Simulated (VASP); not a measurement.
# ZrSiO4 (Zircon) (I4_1/amd) in VASP: settings compared

One crystal, ZrSiO4 (Zircon), is run at these levels: PBEsol, PBE; tasks: relaxation of cell and atoms.

Everything below comes from runs of VASP 6.6.1. Logs are shortened: lines on timing, memory, paths and dates and some standing lists are left out, and cuts for length are marked.

## (1) The structure

Symmetry: I4_1/amd, No. 141, tetragonal system. The conventional cell has a = 6.607 Å, b = 6.607 Å, c = 5.982 Å, α = 90.00°, β = 90.00°, γ = 90.00°. Around Zr (site symmetry -4m2) lie 8 O at 2.13 to 2.27 Å. Si (site symmetry -4m2) has 4 O at 1.62 Å as nearest neighbours. O (site symmetry m) is surrounded by 1 Si at 1.62 Å.

## (2) Relaxation of cell and atoms, PBEsol, target pressure 8.46 GPa, at which the enthalpy is minimised

INCAR reads:

```
SYSTEM = ZrSiO4
ALGO     = Normal         ! electronic algorithm
EDIFF    = 1E-6           ! SCF threshold, eV
EDIFFG   = -0.01          ! ionic threshold
ENCUT    = 600            ! plane-wave cutoff, eV
GGA      = PS             ! functional
IBRION   = 2              ! ionic algorithm
ISIF     = 3              ! what is computed and relaxed
ISMEAR   = 0              ! smearing method
KPAR     = 4            
LASPH    = .TRUE.         ! aspherical terms in the spheres
LCHARG   = .FALSE.        ! write CHGCAR
LREAL    = .FALSE.        ! projectors in reciprocal space
LWAVE    = .FALSE.        ! write WAVECAR
NELM     = 80             ! most SCF steps
NSW      = 90             ! ionic steps
PREC     = Accurate       ! precision mode
PSTRESS  = 84.6         
SIGMA    = 0.03           ! smearing width, eV
```

KPOINTS reads:

```
k-points
0
G
  6 6 6
  0 0 0
```

POSCAR reads:

```
ZrSiO4
1.0
   -3.3035000000      3.3035000000      2.9910000000
    3.3035000000     -3.3035000000      2.9910000000
    3.3035000000      3.3035000000     -2.9910000000
Zr Si O
2 2 8
Direct
    0.7500000000      0.2500000000      0.5000000000
    0.0000000000      0.0000000000      0.0000000000
    0.2500000000      0.7500000000      0.5000000000
    0.5000000000      0.5000000000      0.0000000000
    0.1364000000      0.3203000000      0.8161000000
    0.0703000000      0.7542000000      0.6839000000
    0.5042000000      0.3203000000      0.1839000000
    0.0703000000      0.3864000000      0.3161000000
    0.6136000000      0.9297000000      0.6839000000
    0.6797000000      0.8636000000      0.1839000000
    0.2458000000      0.9297000000      0.3161000000
    0.6797000000      0.4958000000      0.8161000000
```

Potentials or basis: VASP PAW PBE potentials, release 64 (Zr_sv, Si, O).

Run with:

```
$ cat potpaw_PBE.64/Zr_sv/POTCAR potpaw_PBE.64/Si/POTCAR potpaw_PBE.64/O/POTCAR > POTCAR
$ mpirun -np 4 vasp_std > vasp.out
```

OUTCAR:

```text
SYSTEM = ZrSiO4
   EDIFF = 1E-6
   EDIFFG = -0.01
   ENCUT = 600
   GGA = PS
   IBRION = 2
   ISIF = 3
   ISMEAR = 0
   LASPH = .TRUE.
   LREAL = .FALSE.
   NELM = 80
   NSW = 90
   PREC = Accurate
   PSTRESS = 84.6

 ion  position               nearest neighbor table
   1  0.750  0.250  0.500-   5 2.13  10 2.13   7 2.13  12 2.13   6 2.27  11 2.27   9 2.27   8 2.27
                             3 2.99   3 2.99   2 3.63   2 3.63   2 3.63   2 3.63
   2  0.000  0.000  0.000-   8 2.13   9 2.13   6 2.13  11 2.13   7 2.27  12 2.27   5 2.27  10 2.27
                             4 2.99   4 2.99   1 3.63   1 3.63   1 3.63   1 3.63
   3  0.250  0.750  0.500-   6 1.62  11 1.62   9 1.62   8 1.62   1 2.99   1 2.99
   4  0.500  0.500  0.000-   7 1.62  12 1.62  10 1.62   5 1.62   2 2.99   2 2.99
   5  0.136  0.320  0.816-   4 1.62   1 2.13   2 2.27
   6  0.070  0.754  0.684-   3 1.62   2 2.13   1 2.27
   7  0.504  0.320  0.184-   4 1.62   1 2.13   2 2.27
   8  0.070  0.386  0.316-   3 1.62   2 2.13   1 2.27
   9  0.614  0.930  0.684-   3 1.62   2 2.13   1 2.27
  10  0.680  0.864  0.184-   4 1.62   1 2.13   2 2.27
  11  0.246  0.930  0.316-   3 1.62   2 2.13   1 2.27
  12  0.680  0.496  0.816-   4 1.62   1 2.13   2 2.27

  LATTYP: Found a body centered tetragonal cell.
 ALAT       =     6.6070000000
 C/A-ratio  =     0.9054033601

  Lattice vectors:

 A1 = (  -3.3035000000,   3.3035000000,   2.9910000000)
 A2 = (   3.3035000000,  -3.3035000000,   2.9910000000)
 A3 = (   3.3035000000,   3.3035000000,  -2.9910000000)

Analysis of symmetry for initial positions (statically):
=====================================================================
 Subroutine PRICEL returns:
 Original cell was already a primitive cell.

 Routine SETGRP: Setting up the symmetry group for a
 body centered tetragonal supercell.

 Subroutine GETGRP returns: Found 16 space group operations
 (whereof  8 operations were pure point group operations)
 out of a pool of 16 trial point group operations.

The static configuration has the point symmetry D_2d.
 The point group associated with its full space group is D_4h.

Analysis of symmetry for dynamics (positions and initial velocities):
=====================================================================
 Subroutine PRICEL returns:
 Original cell was already a primitive cell.

 Routine SETGRP: Setting up the symmetry group for a
 body centered tetragonal supercell.

 Subroutine GETGRP returns: Found 16 space group operations
 (whereof  8 operations were pure point group operations)
 out of a pool of 16 trial point group operations.

[... 141 lines left out ...]
     AMIX_MAG =   1.60;   BMIX_MAG =  1.00
  volume/ion in A,a.u.               =      10.88        73.42
  Fermi-wavevector in a.u.,A,eV,Ry     =   1.390475  2.627617 26.305782  1.933420
  Thomas-Fermi vector in A             =   2.514406
   LORBIT       =      0    0 simple, 1 ext, 2 COOP (PROOUT), +10 PAW based schemes
   GGA     = PS    functional components
   LHFCALC =     F    Hartree Fock is set to
   AEXX    =    0.0000 exact exchange contribution
   IVDW    =     0    specifies the selected vdW correction
   LEPSILON=     F    determine dielectric tensor
   LRPA    =     F    only Hartree local field effects (RPA)
 conjugate gradient relaxation of ions
 non-spin polarized calculation
 Gauss-broadening in eV      SIGMA  =   0.03
  energy-cutoff  :      600.00
  volume of cell :      130.56
 maximum number of plane-waves:      4392
 NGX is ok and might be reduce to    48
   NGX = 23   NGY = 23   NGZ = 23

--------------------------------------- Ionic step        1  -------------------------------------------

 number of electron      80.0000005 magnetization

 Free energy of the ion-electron system (eV)
  ---------------------------------------------------
  ext. energy  EPLUGINS =         0.00000000
  ---------------------------------------------------
  free energy    TOTEN  =      -109.91941894 eV

  energy without entropy =     -109.91941894  energy(sigma->0) =     -109.91941894

------------------------ aborting loop because EDIFF is reached ----------------------------------------

  FORCE on cell =-STRESS in cart. coord.  units (eV):
  Direction    XX          YY          ZZ          XY          YZ          ZX
  --------------------------------------------------------------------------------------
  -------------------------------------------------------------------------------------
  Total        1.0330042      1.0330042      1.1859577      0.0000000      0.0000000      0.0000000
  in kB       12.6761577     12.6761577     14.5530740      0.0000000      0.0000000      0.0000000
  external PRESSURE =     -71.2982035 kB  Pullay stress =      84.6000000 kB
[... 127 lines left out ...]
  energy  without entropy=     -109.8151886997  energy(sigma->0) =     -109.81518870

  enthalpy is  TOTEN    =      -103.1433802055 eV   P V=        6.6718084942

[... ionic steps 4 to 9 ...]

--------------------------------------- Ionic step       10  -------------------------------------------

 number of electron      80.0000009 magnetization

------------------------ aborting loop because EDIFF is reached ----------------------------------------
[... 91 lines left out ...]
--------------------------------------- Ionic step       12  -------------------------------------------

 number of electron      80.0000009 magnetization

 Free energy of the ion-electron system (eV)
  ---------------------------------------------------
  ext. energy  EPLUGINS =         0.00000000
  ---------------------------------------------------
  free energy    TOTEN  =      -109.82040176 eV

  energy without entropy =     -109.82040176  energy(sigma->0) =     -109.82040176

 E-fermi :   5.2193     XC(G=0): -11.4684

 val. band max:        4.9890057250   @ k =   0.0000   0.0000   0.0000
 cond. band min:       9.9016611322   @ k =   0.3333   0.1667   0.1667
 fundamental gap:      4.9126554072
 Fermi energy:         5.2192638467

 k-point     1 :       0.0000    0.0000    0.0000
  band No.  band energies     occupation
      1     -42.1773      2.00000
      2     -42.1414      2.00000
      3     -20.6328      2.00000
      4     -20.6328      2.00000
      5     -20.4648      2.00000
      6     -20.4039      2.00000
[... 1213 lines left out ...]
     47      12.5005      0.00000
     48      12.5781      0.00000

 [... further k-points ...]

------------------------ aborting loop because EDIFF is reached ----------------------------------------

  FORCE on cell =-STRESS in cart. coord.  units (eV):
  Direction    XX          YY          ZZ          XY          YZ          ZX
  --------------------------------------------------------------------------------------
  -------------------------------------------------------------------------------------
  Total        6.6943533      6.6943533      6.6572289      0.0000000      0.0000000      0.0000000
  in kB       84.8736579     84.8736579     84.4029805      0.0000000      0.0000000      0.0000000
  external PRESSURE =       0.1167654 kB  Pullay stress =      84.6000000 kB
[... 31 lines left out ...]
  energy  without entropy=     -109.8204017572  energy(sigma->0) =     -109.82040176

  enthalpy is  TOTEN    =      -103.1476330902 eV   P V=        6.6727686671

 reached required accuracy - stopping structural energy minimisation
```

OSZICAR:

```text
N       E                     dE             d eps       ncg     rms          rms(c)
DAV:   1     0.715743077726E+03    0.71574E+03   -0.48840E+04  2880   0.185E+03
[... 100 lines left out ...]
DAV:   4    -0.109820609792E+03    0.16812E-05   -0.58175E-06  3600   0.136E-02    0.516E-03
DAV:   5    -0.109820609532E+03    0.25964E-06   -0.77788E-07  1824   0.469E-03
  11 F= -.10314763E+03 E0= -.10314763E+03  d E =-.306778E-04
       N       E                     dE             d eps       ncg     rms          rms(c)
DAV:   1    -0.109820399523E+03    0.21027E-03   -0.18419E-03  2896   0.226E-01    0.110E-02
DAV:   2    -0.109820402147E+03   -0.26247E-05   -0.33145E-05  3512   0.284E-02    0.500E-03
DAV:   3    -0.109820401757E+03    0.39001E-06   -0.88232E-07  1888   0.553E-03
  12 F= -.10314763E+03 E0= -.10314763E+03  d E =-.344624E-04
```

Wall time 10 min (4 MPI ranks of Intel Xeon Platinum 8488C (Sapphire Rapids), shared host); peak memory 0.47 GiB.

What came out:

| Property | Result |
| --- | --- |
| Free energy | -109.8204 eV |
| Relaxed volume | 10.53 Å³/atom |
| Relaxed cell | a = 5.486 Å, b = 5.486 Å, c = 5.486 Å, α = 107.01°, β = 107.01°, γ = 114.51° |
| Space group after relaxing (to 0.05 Å) | I4_1/amd (No. 141) |
| Energy change on relaxing (the enthalpy is what falls) | +8.3 meV/atom |
| Ionic steps | 12 |
| Pressure after relaxing | 8.5 GPa |
| Largest force after relaxing | 0.009 eV/Å |
| Band gap on the k mesh | 4.91 eV, indirect (least direct gap 5.22 eV) |

Forces on the atoms (eV/Å):
```
Zr   0.000  0.000  0.000
Zr   0.000  0.000  0.000
Si   0.000  0.000  0.000
Si   0.000  0.000  0.000
O    0.000  0.005  0.007
O   -0.005  0.000  0.007
O    0.000 -0.005  0.007
O    0.005  0.000  0.007
O    0.000 -0.005 -0.007
O   -0.005  0.000 -0.007
O    0.000  0.005 -0.007
O    0.005  0.000 -0.007
```

The path:
| step | energy change (eV) | largest force (eV/Å) | pressure (GPa) | volume (Å³) |
| --- | --- | --- | --- | --- |
| 1 | 0.0000 | 0.4828 | 1.33 | 130.56 |
| 2 | 0.5194 | 0.2974 | 19.29 | 121.63 |
| 3 | 0.1042 | 0.1895 | 8.97 | 126.35 |
| 4 | 0.1086 | 0.1826 | 9.13 | 126.27 |
| 5 | 0.0949 | 0.3491 | 7.55 | 126.62 |
| 6 | 0.0982 | 0.0443 | 8.49 | 126.41 |
| 7 | 0.0946 | 0.0216 | 8.35 | 126.46 |
| 8 | 0.0933 | 0.0169 | 8.29 | 126.48 |
| 9 | 0.1019 | 0.0114 | 8.61 | 126.32 |
| 10 | 0.0997 | 0.0123 | 8.54 | 126.36 |
| 11 | 0.0988 | 0.0134 | 8.46 | 126.37 |
| 12 | 0.0990 | 0.0087 | 8.47 | 126.37 |

Final structure:
```yaml
crystal:
  lattice:
    - [-3.26283, 3.26283, 2.96755]
    - [3.26283, -3.26283, 2.96755]
    - [3.26283, 3.26283, -2.96755]
  atoms:
    - { symbol: Zr, position: [0.75000, 0.25000, 0.50000] }
    - { symbol: Zr, position: [0.00000, 0.00000, 0.00000] }
    - { symbol: Si, position: [0.25000, 0.75000, 0.50000] }
    - { symbol: Si, position: [0.50000, 0.50000, 0.00000] }
    - { symbol: O, position: [0.13352, 0.31938, 0.81414] }
    - { symbol: O, position: [0.06938, 0.75524, 0.68586] }
    - { symbol: O, position: [0.50524, 0.31938, 0.18586] }
    - { symbol: O, position: [0.06938, 0.38352, 0.31414] }
    - { symbol: O, position: [0.61648, 0.93062, 0.68586] }
    - { symbol: O, position: [0.68062, 0.86648, 0.18586] }
    - { symbol: O, position: [0.24476, 0.93062, 0.31414] }
    - { symbol: O, position: [0.68062, 0.49476, 0.81414] }
```

Levels at points of the mesh, in eV from the valence-band top:
```
           k point  band 36  band 37  band 38  band 39  band 40  band 41  band 42  band 43  band 44  band 45
(0.00, 0.00, 0.00)    -0.60    -0.60    -0.52    -0.52     0.00     5.22     5.60     5.64     5.64     6.39
(0.50, 0.00, 0.00)    -1.18    -0.96    -0.88    -0.29    -0.14     5.14     5.35     6.05     6.17     6.38
(0.50, 0.50, 0.00)    -1.02    -0.99    -0.99    -0.65    -0.65     4.94     4.94     5.99     5.99     6.01
(0.50, 0.50, 0.50)    -1.41    -1.16    -1.16    -0.74    -0.74     5.79     5.79     6.13     6.13     6.17
```

Caveat: the cell is relaxed towards a set pressure, so the enthalpy falls and the energy may rise; the PAW data sets were made with another functional, which shifts forces and pressure a little.

## (3) Relaxation of cell and atoms, PBEsol, target pressure 8.46 GPa, at which the enthalpy is minimised

This run uses another cell than the first one, of 10.53 Å³/atom, 0.968 times its volume.

INCAR, as its differences from that of step 2:

```diff
@@ -2,4 +2,4 @@
 ALGO     = Normal         ! electronic algorithm
-EDIFF    = 1E-6           ! SCF threshold, eV
-EDIFFG   = -0.01          ! ionic threshold
+EDIFF    = 1E-7           ! SCF threshold, eV
+EDIFFG   = -0.005         ! ionic threshold
 ENCUT    = 600            ! plane-wave cutoff, eV
```

KPOINTS is that of step 2.

POSCAR reads:

```
ZrSiO4                                  
1.0
   -3.2628258240      3.2628258240      2.9675532116
    3.2628258240     -3.2628258240      2.9675532116
    3.2628258240      3.2628258240     -2.9675532116
  Zr              Si              O             
     2     2     8
Direct
     0.7500000000000000    0.2500000000000000    0.5000000000000000
     0.0000000000000000    0.0000000000000000    0.0000000000000000
     0.2500000000000000    0.7500000000000000    0.5000000000000000
     0.5000000000000000    0.5000000000000000    0.0000000000000000
     0.1335170837349105    0.3193777188949686    0.8141393648399419
     0.0693777188949686    0.7552383540550197    0.6858606351600581
     0.5052383540550198    0.3193777188949686    0.1858606351600582
     0.0693777188949686    0.3835170837349104    0.3141393648399417
     0.6164829162650896    0.9306222811050315    0.6858606351600581
     0.6806222811050315    0.8664829162650896    0.1858606351600582
     0.2447616459449803    0.9306222811050315    0.3141393648399417
     0.6806222811050315    0.4947616459449802    0.8141393648399419
```

Potentials or basis: VASP PAW PBE potentials, release 64 (Zr_sv, Si, O).

Run with:

```
$ cat potpaw_PBE.64/Zr_sv/POTCAR potpaw_PBE.64/Si/POTCAR potpaw_PBE.64/O/POTCAR > POTCAR
$ mpirun -np 4 vasp_std > vasp.out
```

It took 4.3 min on 4 MPI ranks of Intel Xeon Platinum 8488C (Sapphire Rapids), shared host; peak memory 0.44 GiB.

Results (log left out):

| Quantity | Value |
| --- | --- |
| Free energy | -109.8092 eV |
| Relaxed volume | 10.53 Å³/atom |
| Relaxed cell | a = 5.487 Å, b = 5.487 Å, c = 5.487 Å, α = 107.01°, β = 107.01°, γ = 114.51° |
| Space group after relaxing (to 0.05 Å) | I4_1/amd (No. 141) |
| Energy change on relaxing (the enthalpy is what falls) | -0.1 meV/atom |
| Ionic steps | 3 |
| Pressure after relaxing | 8.5 GPa |
| Band gap on the k mesh | 4.91 eV, indirect (least direct gap 5.21 eV) |

The path:
```csv
step,energy change (eV),largest force (eV/Å),pressure (GPa),volume (Å³)
1,0.0000,0.0076,8.51,126.37
2,-0.0034,0.0089,8.40,126.43
3,-0.0017,0.0018,8.45,126.40
```

Final structure:
```xyz
12
Lattice="-3.2632 3.2632 2.9676 3.2632 -3.2632 2.9676 3.2632 3.2632 -2.9676" Properties=species:S:1:pos:R:3 pbc="T T T"
Zr    0.0000    3.2632    1.4838
Zr    0.0000    0.0000    0.0000
Si    3.2632    0.0000    1.4838
Si    0.0000    0.0000    2.9676
O     3.2632    2.0503   -1.0719
O     4.4761    0.0000    0.4119
O     0.0000    1.2129    1.8958
O     2.0503    0.0000    0.4119
O     3.2632    1.2129    2.5557
O     1.2129    0.0000    4.0395
O     3.2632   -1.2129    2.5557
O     2.0503    3.2632    1.0719
```

Levels at points of the mesh, in eV from the valence-band top:
| k point | band 36 | band 37 | band 38 | band 39 | band 40 | band 41 | band 42 | band 43 | band 44 | band 45 |
| --- | --- | --- | --- | --- | --- | --- | --- | --- | --- | --- |
| (0.00, 0.00, 0.00) | -0.60 | -0.60 | -0.52 | -0.52 | 0.00 | 5.21 | 5.59 | 5.64 | 5.64 | 6.38 |
| (0.50, 0.00, 0.00) | -1.18 | -0.96 | -0.88 | -0.29 | -0.14 | 5.14 | 5.35 | 6.05 | 6.17 | 6.38 |
| (0.50, 0.50, 0.00) | -1.02 | -0.99 | -0.99 | -0.65 | -0.65 | 4.94 | 4.94 | 5.99 | 5.99 | 6.01 |
| (0.50, 0.50, 0.50) | -1.41 | -1.16 | -1.16 | -0.74 | -0.74 | 5.79 | 5.79 | 6.13 | 6.13 | 6.17 |

Caveat: the cell is relaxed towards a set pressure, so the enthalpy falls and the energy may rise; the PAW data sets were made with another functional, which shifts forces and pressure a little. PBEsol gaps usually lie below the measured ones, often by a third to a half.

## (4) Relaxation of cell and atoms, PBE

INCAR reads:

```
PREC = Accurate ; ENCUT = 300
EDIFF = 1E-6 ; ISMEAR = 0
SIGMA = 0.03 ; LREAL = F
LASPH = T ; NELM = 80
ALGO = Normal ; ISIF = 3
LWAVE = F ; LCHARG = F
GGA = PE ; IBRION = 2
NSW = 90 ; EDIFFG = -0.01
```

KPOINTS reads:

```
regular mesh
0
Gamma
  3 3 3
```

POSCAR reads:

```
ZrSiO4
1.0
   -3.3035000000      3.3035000000      2.9910000000
    3.3035000000     -3.3035000000      2.9910000000
    3.3035000000      3.3035000000     -2.9910000000
Zr Si O
2 2 8
Direct
    0.7500000000      0.2500000000      0.5000000000
    0.0000000000      0.0000000000      0.0000000000
    0.2500000000      0.7500000000      0.5000000000
    0.5000000000      0.5000000000      0.0000000000
    0.1364000000      0.3203000000      0.8161000000
    0.0703000000      0.7542000000      0.6839000000
    0.5042000000      0.3203000000      0.1839000000
    0.0703000000      0.3864000000      0.3161000000
    0.6136000000      0.9297000000      0.6839000000
    0.6797000000      0.8636000000      0.1839000000
    0.2458000000      0.9297000000      0.3161000000
    0.6797000000      0.4958000000      0.8161000000
```

Potentials or basis: VASP PAW PBE potentials, release 64 (Zr_sv, Si, O_s).

Run with:

```
$ cat potpaw_PBE.64/Zr_sv/POTCAR potpaw_PBE.64/Si/POTCAR potpaw_PBE.64/O_s/POTCAR > POTCAR
$ mpirun -np 4 vasp_std > vasp.out
```

Run time: 20 s. Hardware: 4 MPI ranks of Intel Xeon Platinum 8488C (Sapphire Rapids), shared host; peak memory 0.12 GiB.

These settings aren't checked as converged: the numbers below hold their error.

Results:

```
Free energy                            : -104.8968 eV
Relaxed volume                         : 11.10 Å³/atom
Relaxed cell                           : a = 5.584 Å, b = 5.584 Å, c = 5.584 Å, α = 106.96°, β = 106.96°, γ = 114.62°
Space group after relaxing (to 0.05 Å) : I4_1/amd (No. 141)
Energy gained by relaxing              : 5.0 meV/atom
Ionic steps                            : 6
Largest force after relaxing           : 0.004 eV/Å
Band gap on the k mesh                 : 4.75 eV, indirect (least direct gap 4.91 eV)
```

Caveat: the k mesh is coarse (spacing up to 0.47 Å⁻¹), so the values aren't converged; the cutoff is under 1.25 times the usual one of these potentials, so pressure, stress and relaxed cells hold a basis-set (Pulay) error; an odd mesh through Γ misses points on the zone boundary, where band edges often lie.
